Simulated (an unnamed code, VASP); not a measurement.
CuO in VASP and in the unnamed code

File INCAR:

```
SYSTEM = CuO
PREC = Accurate
ENCUT = 520
EDIFF = 1E-7
ISMEAR = 0
SIGMA = 0.1
LREAL = .FALSE.
LASPH = .TRUE.
NELM = 60
ALGO = Normal
ISIF = 2
LWAVE = .FALSE.
LCHARG = .TRUE.
GGA = PE
LELF = .TRUE.
LVHAR = .TRUE.
NBANDS = 16
```

The input KPOINTS:

```
Automatic mesh
0
G
  18 18 18
  0 0 0
```

POSCAR

```
CuO
1.0
    0.0000000000      2.1994656552      2.1994656552
    2.1994656552      0.0000000000      2.1994656552
    2.1994656552      2.1994656552      0.0000000000
Cu O
1 1
Direct
    0.0000000000      0.0000000000      0.0000000000
    0.5000000000      0.5000000000      0.5000000000
```

Input for the unnamed code:

```yaml
crystal:
  lattice:
    - [0.0, 2.1994656552, 2.1994656552]
    - [2.1994656552, 0.0, 2.1994656552]
    - [2.1994656552, 2.1994656552, 0.0]
  atoms:
    - { symbol: Cu, position: [0.0, 0.0, 0.0] }
    - { symbol: O, position: [0.5, 0.5, 0.5] }
basis:
  ecutwfc: 420
kpoints:
  mp_grid: { grid: [18, 18, 18] }
hamiltonian:
  xc: pbe
scf:
  occupations: { method: gaussian, width: 0.1 }
output:
  forces: true
  stress: true
  eigenvalues: true
```

Alike in both runs: task single point; functional PBE; k mesh 18 × 18 × 18; occupations gaussian, width 0.1 eV; no spin polarisation.

|  | VASP | unnamed code |
| --- | --- | --- |
| version | VASP 6.6.1 | unnamed code |
| potentials or method | VASP PAW PBE potentials, release 64 (Cu, O) | scalar-relativistic, plane waves, PAW |
| plane-wave cutoff (eV) | 520 | 420 |
| valence electrons in the cell | 17 | 25 |

|  | VASP | unnamed code | unnamed code less VASP |
| --- | --- | --- | --- |
| gap on the k mesh at the Fermi level (eV) | none | none | - |
| pressure (GPa) | -14.7 | -14.7 | -0.04 |

A gap of «none» marks a metal or a gap that the smearing closes. The functional is the same, so the differences come from potentials, cutoffs and numerics. The two sets of potentials don't hold the same shells in valence.

Caveats: an odd number of electrons without spin polarisation forces a metal; a magnetic or distorted state may lie lower; the run has no spin polarisation; semilocal functionals often make such compounds metallic where correlation or magnetic order opens a gap, which also shifts bond lengths.

Time and hardware:

- unnamed code: 8.5 s of wall time on 1 thread (processor not recorded), started by `dft run input.yaml --threads 1 --pin off --max-ram 2560MiB --backend cpu --events-out ev --progress --plain --runs-dir out`.

Each time is that of a single run on a host shared with other jobs, which can slow it. A run may also have computed things that aren't shown. The unnamed code was a development build. These times show the scale of the cost.
